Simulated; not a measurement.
Runs of the program on MnPt. Symmetry: P4/mmm, No. 123, tetragonal system. Conventional cell: a = 2.830 Å, b = 2.830 Å, c = 3.660 Å, α = 90.00°, β = 90.00°, γ = 90.00°. Around Pt (site symmetry 4/mmm) lie 8 Mn at 2.71 Å and 4 Pt at 2.83 Å. Mn (site symmetry 4/mmm) has 8 Pt at 2.71 Å and 4 Mn at 2.83 Å as nearest neighbours.

```csv
task,level,spin,U,cell,k mesh,smearing,points for each segment of the path,hubbard projectors,double counting,gap on the mesh (eV),pressure (GPa),moment (μB)
single point,PBE,"collinear, ferromagnetic start",-,as given,9 × 9 × 7,gaussian 0.011 eV,-,-,-,none,(b),4.14
band structure,PBE,"non-collinear, ferromagnetic start, SOC",-,as given,7 × 7 × 5,fermi-dirac 0.05 eV,14,-,-,none,3.2,4.08
single point,PBEsol+U,"collinear, random start","Mn d U = 4.5 eV, Pt d U = 3.5 eV",as given,9 × 9 × 7,tetrahedron,-,ortho-atomic (the default),fll (the default),none,13.3,4.73
band structure,PBE,"collinear, ferromagnetic start",-,as given,9 × 9 × 7,fermi-dirac 0.05 eV,14,-,-,none,4.4,4.16
single point,PBEsol,"collinear, ferromagnetic start",-,as given,9 × 9 × 7,gaussian 0.05 eV,-,-,-,none,-4.2,4.13
relaxation of cell and atoms,PBE,"collinear, ferromagnetic start",-,relaxed,9 × 9 × 7,fermi-dirac 0.05 eV,-,-,-,-,0.0,(a)
band structure,LDA,"collinear, ferromagnetic start",-,as given,9 × 9 × 7,fermi-dirac 0.05 eV,14,-,-,none,-11.4,4.01
density of states,PBEsol+U,"collinear, ferromagnetic start","Mn d U = 6.2 eV, Pt d U = 4.5 eV",as given,9 × 9 × 7,tetrahedron,-,ortho-atomic (the default),fll (the default),none,17.6,4.82
```

Alike in all rows: potentials or basis built-in PAW; cutoff (eV) 420.

Task: Estimate the missing entries.

Result: (a) 4.44; (b) 4.2.

Caveats: the PAW data sets come from PBE, with cores solved anew for the run's functional, which leaves a small shift of forces and pressure (some runs); the magnetic or orbital state may not be the lowest (some runs); the U is typed as a test and isn't derived for this compound (some runs); with tetrahedron occupations forces and stress needn't match the slope of the energy (some runs); spin-orbit coupling is left out, which moves the levels of the heavy elements (some runs); the thresholds are loose for stress (some runs); the plane-wave basis is chosen anew once the cell has moved, so the energies of steps on either side of that aren't comparable (some runs).

A k mesh can miss the band edges, and rows without SOC leave out spin-orbit coupling on Pt.

A gap of «none» marks a metal or a gap under the smearing width.

Run times: 8 timed runs behind this (inputs of 2 atoms) took 1.4 to 62 s of wall time each (median 8.8 s), on 1 to 2 threads of various AMD EPYC and Intel Xeon processors. Among them: PBEsol single point, 1.4 s on 2 threads; PBEsol+U single point, 2 s on 2 threads; PBE cell relaxation, 8.5 s on 2 threads; LDA band structure, 10 s on one thread; PBE band structure, 11 s on one thread; PBE band structure with spin-orbit coupling, 62 s on one thread. Launch command of the longest: `dft run input.yaml --threads 1 --pin off --max-ram 3584MiB --backend cpu --events-out ev --progress --plain --runs-dir out`. This isn't a like-for-like benchmark. The hosts were shared with other jobs. The program was a development build.
